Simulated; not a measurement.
This input for LaIrSi₃ was spoiled on purpose:

```yaml
crystal:
  lattice:
    - [-2.1500750477, 2.1500750477, 4.9447445232]
    - [2.1500750477, -2.1500750477, 4.9447445232]
    - [2.1500750477, 2.1500750477, -4.9447445232]
  atoms:
    - { symbol: La, position: [-0.0013369268, -0.0013369268, 0.0] }
    - { symbol: Si, position: [0.7623426178, 0.2623426178, 0.5] }
    - { symbol: Si, position: [0.2623426178, 0.7623426178, 0.5] }
    - { symbol: Si, position: [0.4120598231, 0.4120598231, 0.0] }
    - { symbol: Ir, position: [0.6540918681, 0.6540918681, 0.0] }
basis:
  ecutwfc: 420
  ecutrho_ratio: 4
kpoints:
  mp_grid: { grid: [10, 10, 10] }
hamiltonian:
  xc: pbe
  hubbard: { sites: [{ species: La, l: g, u_eff: 4.0 }] }
scf:
  occupations: { method: gaussian, width: 0.05 }
  max_iter: 75
output:
  forces: true
  stress: true
```

Launched as:
```sh
dft run input.yaml --threads 4 --pin off --max-ram 7168MiB --backend cpu --events-out ev --progress --plain --runs-dir out
```

Problem. What is wrong with it?

Solution. A U on a shell that isn't there. Against the sound input: hamiltonian.hubbard: {"sites": [{"species": "La", "l": "g", "u_eff": 4.0}]} (the cap on iterations is only a precaution).

What the program printed:

```
Error: YAML parse error: error: line 19 column 12: hamiltonian.hubbard: unknown variant `g`, expected one of `s`, `p`, `d`, `f`
  --> <input>:19:12
   |
```

The input was refused before any iteration. Cost: 0.02 s on 4 threads of Intel(R) Xeon(R) 6975P-C (Granite Rapids), on a shared host, peak memory 0.028 GiB. The run before the change (PBE, 420 eV, 10×10×10 mesh) gave:

```tsv
run	P (GPa)	gap on the mesh (eV)	cell moment (μB)	largest force component (eV/Å)
sound	0.0	metal	–	0.001
```

The chain of runs began from a cell as deposited in COD, expanded in volume.
